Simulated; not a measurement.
## How much do the gradients of BaReH9 depend on the method?

Cell: a Materials Project structure (computed, not necessarily an observed phase).

```cif
data_BaReH9
_symmetry_space_group_name_H-M 'Cmcm'
_symmetry_Int_Tables_number 63
_cell_length_a 5.6287
_cell_length_b 8.4744
_cell_length_c 9.7818
_cell_angle_alpha 90.000
_cell_angle_beta 90.000
_cell_angle_gamma 90.000
loop_
_atom_site_label
_atom_site_type_symbol
_atom_site_symmetry_multiplicity
_atom_site_Wyckoff_symbol
_atom_site_fract_x
_atom_site_fract_y
_atom_site_fract_z
Ba Ba 4 a 0.0000 0.0000 0.0000
Re Re 4 c 0.5000 0.1133 0.2500
H5 H 8 f 0.5000 0.9655 0.1301
H9 H 16 h 0.6832 0.1854 0.3755
H17 H 8 g 0.7528 0.0076 0.2500
H21 H 4 c 0.5000 0.3116 0.2500
```

One atom of each set is listed; the run and its k-mesh use a cell of 22 atoms with edges of 5.09, 5.09, 9.78 Å.

First run. The numbers come from a DFT calculation (PBE, plane waves and PAW, scalar-relativistic, 420 eV cutoff, Γ-centred 6×6×3 k-points, Fermi–Dirac smearing 0.02 eV).

| site | V_zz (10²¹ V/m²) | η |
| --- | --- | --- |
| Ba | 8.19 | 0.09 |
| Re | -4.87 | 0.50 |
| H5 | 1.09 | 0.09 |
| H9 | 1.17 | 0.17 |
| H17 | 1.26 | 0.20 |
| H21 | 1.29 | 0.17 |

Second run. The same atoms and settings, except that the functional is LDA.

(1) Given the first result, estimate the second.

Answers

(1) 

| site | V_zz | η | change of V_zz |
| --- | --- | --- | --- |
| Ba | 8.45 | 0.08 | +0.26 |
| Re | -4.67 | 0.61 | +0.20 |
| H5 | 1.06 | 0.10 | -0.03 |
| H9 | 1.15 | 0.17 | -0.02 |
| H17 | 1.24 | 0.20 | -0.02 |
| H21 | 1.27 | 0.17 | -0.02 |

The largest change of V_zz is on Ba, from 8.19 to 8.45. In per cent, |V_zz| changes by +3 on Ba, -4 on Re, -2 on H (all sites that start above 0.5).

Spin–orbit coupling is left out, which by the program's warning shifts gradients at and beside heavy atoms such as Re by some per cent, and by up to a factor of two.
For the second run: The largest force is 0.3 eV/Å, so the atoms aren't at the calculated equilibrium and relaxing them would move these values.

Cost: of two timed runs behind this (inputs of 22 atoms), the shorter took 24 s of wall time and the longer 27 s, on one thread of Arm Neoverse V2. Launch command: `dft run input.yaml --threads 1 --pin off --max-ram 2560MiB --backend cpu --events-out ev --progress --plain --runs-dir out`. The hosts were shared with other jobs. The program was a development build.
